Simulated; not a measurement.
The system is HgSe.

```
Hg Se
1.0
     0.00000    2.90461    2.90461
     2.90461    0.00000    2.90461
     2.90461    2.90461    0.00000
Hg Se
1 1
Direct
  0.00000 0.00000 0.00000
  0.50000 0.50000 0.50000
```

Measurements of this composition are mostly on another form, of space group No. 216.

A run of the program on this cell left the log below. Logs are shortened: lines on timing, memory, paths and dates and some standing lists are left out, and cuts for length are marked.

```text
Warning: RAYON_NUM_THREADS=2 ignored (pool sized by the plan → 2); use --threads N
Engine: dft, aarch64-unknown-linux-gnu
Pseudopotentials: kind: paw
Pseudopotential: Hg, paw, valence charge 20, recommended cutoff 420 eV (normal), Hg.paw
Pseudopotential: Se, paw, valence charge 16, recommended cutoff 420 eV (normal), Se.paw
Functional definition: revPBE
  parameter kappa = 1.245
  parameter beta = 0.06672455060314922
  exchange = pbe_x(kappa = kappa, mu = beta*pi^2/3)
  correlation = pbe_c(beta = beta)
Crystal: 2 atoms, lattice volume = 49.011 Å³
Basis set: ecut = 420 eV, 941 PW (Γ), exchange–correlation on 60×60×60 points (8 copies of the dense FFT grid, shifted against one another)
Bands: 22, of which v1, the nominal top of the filled ones, is band 18 counted from 1 (17 counted from 0)
Symmetry: 48 space group operations
Space group: Fm-3m (ITA 225), of the structure as read, at distance tolerance 3.7e-5 Å
k-points: 29 of 512
Non-local potential: Hg, projectors of the file, l = 0: 3, l = 1: 2, l = 2: 2, l = 3: 1
Non-local potential: Se, projectors of the file, l = 0: 2, l = 1: 2, l = 2: 3, l = 3: 1
PAW form: soft (Blöchl's): semilocal exchange-correlation on the pseudo side does not see the compensation charge
PAW frozen core: Hg, regenerated for the run's functional, and the local potential with it (the file was generated under x = pbe(κ = 0.804, μ = 0.2195149727645171), c = pbe(β = 0.06672455060314922))
PAW frozen core: Se, regenerated for the run's functional, and the local potential with it (the file was generated under x = pbe(κ = 0.804, μ = 0.2195149727645171), c = pbe(β = 0.06672455060314922))
PAW one-centre angular grid: Hg, 590 points (default); XC on 64 Gauss nodes
PAW one-centre angular grid: Se, 590 points (default); XC on 64 Gauss nodes
Initial density: superposition of atomic densities (neutral atoms: chi_scale 0, normalization atom), corrected by the library's trained network
Initial wavefunctions: pseudopotential atomic-orbital guess
Functional: x = revpbe(κ = 1.245, μ = 0.2195149727645171), c = pbe(β = 0.06672455060314922)
SCF iter   1: F=—  HF=-19297.306644 eV  |F-HF|=—  |Δ(HF+E_count)|=         —  Δρ=2.09e-3  dr2=2.03e-3  ethr=1.77e-3  ⟨swp⟩=5.9  Hψ=2708  notcnv=0
preconditioner: auto → LDOS  [metal: Δε(μ)=0.069 eV  Ē_g=11.079 eV  σ=0.050 eV  W_gap=0.30  n_scr=14 (ndim 8)  ℏωp=22.5 eV  f_vac=0.040  D(μ)=1.50/eV (n_scr^D=14)  β→1.0]
[... 43 lines left out ...]
Internal energy: -19297.300310 eV  (E = F + TS)
E sigma→0 (E₀):  -19297.305801 eV
Entropy (-TS):   -0.010982 eV (-5.491 meV/atom)
Fermi energy:    10.451606 eV
--- Per-component energies (eV) ---
  E_band       = -804.182007
  E_kinetic    = 719.638798
  E_local      = -5064.631139  (includes V_loc(G=0)·N_el)
  E_nonlocal   = -523.372813
  E_hartree    = 2321.897213
  E_xc         = -323.642414
  E_vxc        = -358.589080  (∫ρ·V_xc dr)
  E_paw        = -11870.326868  (= ΣΔE_a)
  E_vpaw       = -221.022579  (= ΣTr[D̂ρ^β])
  E_aug_tail   = 0.000355  (compensation charges beyond the density's cutoff)
  E_ewald      = -4556.624194
  E_core_change = -0.239248  (= ΣΔE_core)
  E_smearing   = -0.010982  (= −TS)
  E_closure    = -0.000000  (closes the sum)
  Σ components = -19297.311292   (vs F -19297.311292, Δ=0.00e0)
--- Forces (eV/Å), atoms counted from 1 ---
  atom   1  Hg    -0.00000000    -0.00000000     0.00000000
  atom   2  Se    -0.00000000     0.00000000    -0.00000000
  max |Σ_I F_I| component: 1.79e-29 eV/Å
--- Stress (GPa, compression-positive) ---
       -0.028352       0.000000       0.000000
        0.000000      -0.028352       0.000000
        0.000000       0.000000      -0.028352
  P = ⅓ Tr σ = -0.0284 GPa (-0.284 kbar)
--- Band table (eV; the first three rows and the last of 29) ---
  k-point 0: bands = ["-103.7922", "-52.2821", "-52.2821", "-52.2821", "-36.8687", "-36.8687", "-36.8681", "-36.8681", "-36.8681", "-2.6786", "4.1479", "4.1479", "4.1660", "4.1660", "4.1660", "9.0029", "9.4704", "9.4704", "9.4704", "19.5836", "19.5836", "19.5836"]
  k-point 1: bands = ["-103.7922", "-52.2822", "-52.2821", "-52.2821", "-36.8687", "-36.8687", "-36.8681", "-36.8681", "-36.8681", "-2.5718", "4.0813", "4.0813", "4.1419", "4.1956", "4.1956", "7.6476", "9.6145", "9.6145", "10.8734", "17.7826", "18.6056", "18.6056"]
  k-point 2: bands = ["-103.7922", "-52.2825", "-52.2822", "-52.2822", "-36.8687", "-36.8687", "-36.8680", "-36.8680", "-36.8680", "-2.2897", "3.9261", "3.9261", "4.0292", "4.2732", "4.2732", "6.3741", "9.9733", "9.9733", "12.2702", "16.0284", "17.1303", "17.1303"]
  k-point 28: bands = ["-103.7922", "-52.2826", "-52.2826", "-52.2824", "-36.8687", "-36.8686", "-36.8680", "-36.8680", "-36.8679", "-1.8123", "3.8837", "4.1450", "4.1450", "4.4669", "4.7308", "6.7360", "7.3832", "7.3832", "12.3178", "16.0800", "17.7359", "17.7359"]
--- Relaxed structure (3 steps of the walk, 3 accepted, 1 SCFs on fresh bases) ---
  F+E_penalty+E_count = -19297.31129210 eV   max|allowed force component| = 3.681e-30 eV/Å   (the final SCF, on the basis selected at the relaxed cell)
  cell:  # Å, volume = 50.1620 Å³
    - [3.7578368742604974e-34, 2.9271728121914418, 2.9271728121914418]
    - [2.9271728121914418, 1.3534581962378914e-34, 2.9271728121914418]
    - [2.9271728121914418, 2.9271728121914418, 2.7069163924757825e-35]
  atoms:
    - { symbol: Hg, position: [-2.5900753165128866e-36, 2.762747004281711e-36, 3.7987771308877456e-36] }
    - { symbol: Se, position: [0.49999999999999994, 0.49999999999999994, 0.49999999999999994] }
```

Write the input and the command behind it.

Relaxation of cell and atoms with revPBE, no spin polarisation. The files as run (others can give the same):

input.yaml
```yaml
crystal:
  lattice:
    - [0.0, 2.904612, 2.904612]
    - [2.904612, 0.0, 2.904612]
    - [2.904612, 2.904612, 0.0]
  atoms:
    - { symbol: Hg, position: [0.0, 0.0, 0.0] }
    - { symbol: Se, position: [0.5, 0.5, 0.5] }
hamiltonian:
  xc: revpbe
  pseudopotentials: { kind: paw }
kpoints:
  mp_grid: { grid: [8, 8, 8] }
scf:
  occupations: { method: fermi_dirac, width: 0.05 }
output:
  forces: true
  stress: true
  eigenvalues: true
relax:
  f_tol: 0.01
  max_steps: 40
  cell: { stress_tol: 0.05 }
```

Potentials or basis: built-in PAW.
Command:
```bash
$ dft run input.yaml --threads 2 --pin off --max-ram 5632MiB --backend cpu --events-out ev --progress --plain --runs-dir out
```

Caveat: the plane-wave basis is chosen anew once the cell has moved, so the energies of steps on either side of that aren't comparable; the PAW data sets come from PBE, with cores solved anew for the run's functional, which leaves a small shift of forces and pressure.

The revPBE cell relaxation behind this (2 atoms in its input) needed 5 s of wall time on 2 threads of Arm Neoverse V1, with a peak memory of 0.34 GiB. The host was shared, so the time is rough. The program was a development build.
